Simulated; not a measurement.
## Ti4AlN3: field gradients against cell size

Reference cell: an entry of the Crystallography Open Database (COD), ions relaxed with PBE at fixed cell.

Space group P6_3/mmc (No. 194); a = 2.9910, c = 23.3960 Å, γ = 120.00°.

```
site  Wyckoff  site symmetry       x       y       z
 Ti1       4e            3m.  0.0000  0.0000  0.1544
 Ti5       4f            3m.  0.3333  0.6667  0.0539
  Al       2c           -6m2  0.3333  0.6667  0.2500
 N11       2a           -3m.  0.0000  0.0000  0.0000
 N13       4f            3m.  0.6667  0.3333  0.1057
```

One atom of each set is listed.

Computed with an electronic-structure code: DFT, PBE, plane waves and PAW, scalar-relativistic, 420 eV cutoff, Γ-centred 14×14×2 k-points, Fermi–Dirac smearing 0.05 eV.

The cell is scaled uniformly, and the ions relax again at each size.

V_zz in 10²¹ V/m²:

```csv
V/V₀,Ti1 V_zz (η),Ti5 V_zz (η),Al V_zz (η),N11 V_zz (η),N13 V_zz (η)
0.94,1.53 (0.00),-0.59 (0.00),-4.51 (0.00),-0.31 (0.00),0.20 (0.00)
0.98,1.44 (0.00),-0.52 (0.00),-4.30 (0.00),-0.31 (0.00),0.16 (0.00)
1.00,1.41 (0.00),-0.48 (0.00),-4.20 (0.00),-0.31 (0.00),0.14 (0.00)
1.02,1.39 (0.00),-0.44 (0.00),-4.09 (0.00),-0.34 (0.00),0.11 (0.00)
1.06,1.38 (0.00),-0.37 (0.00),-3.89 (0.00),-0.36 (0.00),0.060 (0.00)
```

Q: One more run gives Ti1 1.48 (0.00), Ti5 -0.55 (0.00), Al -4.41 (0.00), N11 -0.31 (0.00), N13 0.18 (0.00). At which V/V₀ was it made?

A: V/V₀ = 0.96. Al changes steadily, and interpolating it between the rows gives 0.960. Logarithmic slopes d ln|V_zz|/d ln V over the series, for the sites that change steadily: Ti5 -3.7, Al -1.2, N13 -9.7. Point charges on a uniformly scaled lattice would give −1; atoms that shift within the cell as it changes, and charge that moves in the bonds, make the difference. Slopes far above 3 in size belong to small values that are left over from large contributions.

With no gap above 0.1 eV, as in a metal, the gradients converge slowly in k; expect changes of a tenth or more on a denser mesh.

Time and hardware: 7 timed runs behind this (inputs of 16 atoms) took 27 to 70 s of wall time each (median 38 s), on 4 threads of Intel Xeon Platinum 8259CL (Skylake/Cascade Lake). Launch command: `dft run input.yaml --threads 4 --pin off --max-ram 8192MiB --backend cpu --events-out ev --progress --plain --runs-dir out`. The hosts were shared, and the program was a development build.
